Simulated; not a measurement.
H2S on a (100) slab of Hf (P6_3/mmc (No. 194)), 6 planes, outer planes Hf (top) and Hf (bottom), 1 a cell of 31.8 Å², relaxed and still whole (its atoms last):

```yaml
crystal:
  lattice:
    - [6.33970, 0.00000, 0.00000]
    - [0.00000, 5.01970, 0.00000]
    - [0.00000, 0.00000, 25.85410]
  atoms:
    - { symbol: Hf, position: [0.50000, 0.75000, 0.30943] }
    - { symbol: Hf, position: [0.00000, 0.75000, 0.30943] }
    - { symbol: Hf, position: [0.75000, 0.25000, 0.34482] }
    - { symbol: Hf, position: [0.25000, 0.25000, 0.34482] }
    - { symbol: Hf, position: [0.75000, 0.75000, 0.41561] }
    - { symbol: Hf, position: [0.25000, 0.75000, 0.41561] }
    - { symbol: Hf, position: [0.00008, 0.25001, 0.45038] }
    - { symbol: Hf, position: [0.50001, 0.25001, 0.45149] }
    - { symbol: Hf, position: [0.00011, 0.75019, 0.52084] }
    - { symbol: Hf, position: [0.50005, 0.75025, 0.52033] }
    - { symbol: Hf, position: [0.24522, 0.25031, 0.55416] }
    - { symbol: Hf, position: [0.75503, 0.25031, 0.55410] }
    - { symbol: S, position: [0.50055, 0.25393, 0.63292] }
    - { symbol: H, position: [0.50113, 0.05928, 0.67086] }
    - { symbol: H, position: [0.50098, 0.45341, 0.66984] }
```

Theory: DFT PBE+D3(BJ), scalar-relativistic, plane waves, PAW. Settings: cutoff 420 eV, Γ-centred mesh 3×4×1 on the computed 15-atom cell, Gaussian smearing of 0.10 eV; no spin polarisation. The cell repeats along c with a dipole correction in the vacuum.

It binds with 1.33 eV a molecule against the clean slab and the free molecule (no zero-point or thermal terms); its shortest contact is S–Hf 2.60 Å. Take first-order desorption with no barrier to adsorption, no reaction on the face and an assumed prefactor of 10^13 s⁻¹.

(1) How long does a molecule stay at 400 K?

(2) Where does its peak lie in a desorption experiment heated at 1 K/s?

(3) Another start (flat) ends as H + HS with E_ads = -3.65 eV (negative is bound). What does this add?

Results:

(1) τ = ν⁻¹·exp(E/k_BT) with k_BT = 0.0345 eV: E/k_BT = 38.6, so τ ≈ 6×10^3 s. It outlasts a purge of seconds.

(2) The peak obeys E/(k_B·T_p²) = (ν/β)·exp(−E/k_BT_p). Solving gives T_p ≈ 473 K (E/k_BT_p = 32.6). An error of 0.1 eV in E moves it by about 36 K, and larger molecules have larger prefactors, which lowers it.

(3) The reacted state lies 2.32 eV below the whole molecule, and a relaxation reached it with no barrier from that start. The whole molecule may then be a precursor, and τ and T_p above hold only if it doesn't react first.

Cost: 7 runs of about 6 core-hours in all, on Arm Neoverse V1 (shared hosts).